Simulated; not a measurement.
Runs of the program on ThIr2. The structure is cubic, space group Fd-3m (No. 227). The conventional cell has a = 7.642 Å, b = 7.642 Å, c = 7.642 Å, α = 90.00°, β = 90.00°, γ = 90.00°. Th (site symmetry -43m) has 12 Ir at 3.17 Å and 4 Th at 3.31 Å as nearest neighbours. Ir (site symmetry -3m) is surrounded by 6 Ir at 2.70 Å.

```tsv
task	level	U	cutoff (eV)	hubbard projectors	double counting	points for each segment of the path	gap on the mesh (eV)	pressure (GPa)
density of states	r2SCAN+U	Ir d U = 5 eV, Th f U = 5 eV	500	ortho-atomic (the default)	fll (the default)	-	none	9.8
density of states	r2SCAN+U	Ir d U = 8 eV, Th f U = 8 eV	500	ortho-atomic (the default)	fll (the default)	-	none	(a)
band structure	LDA	-	420	-	-	14	none	-5.7
density of states	r2SCAN+U	Ir d U = 6 eV, Th f U = 6 eV	500	ortho-atomic (the default)	fll (the default)	-	none	11.2
```

Alike in all rows: potentials or basis built-in PAW; no spin polarisation; cell as given; k mesh 5 × 5 × 5; smearing fermi-dirac 0.05 eV.

Q: Fill in the values left out.

A: (a) 13.9.

Caveats: spin-orbit coupling is left out, which moves the levels of the heavy elements; the PAW data sets come from PBE, with cores solved anew for the run's functional, which leaves a small shift of forces and pressure; the magnetic or orbital state may not be the lowest (some runs); U without spin polarisation on a metal has little footing (some runs); the U is typed as a test and isn't derived for this compound (some runs).

A k mesh can miss the band edges, and the runs leave out spin-orbit coupling on Ir, Th.

A gap of «none» marks a metal or a gap under the smearing width.

Run times: 4 timed runs behind this (inputs of 6 atoms) needed 13 to 14 s of wall time each, on 2 threads of Arm Neoverse V1. Among them: LDA band structure, 14 s. Launch command: `dft run input.yaml --threads 2 --pin off --max-ram 5632MiB --backend cpu --events-out ev --progress --plain --runs-dir out`. The hosts were shared, and the program was a development build.
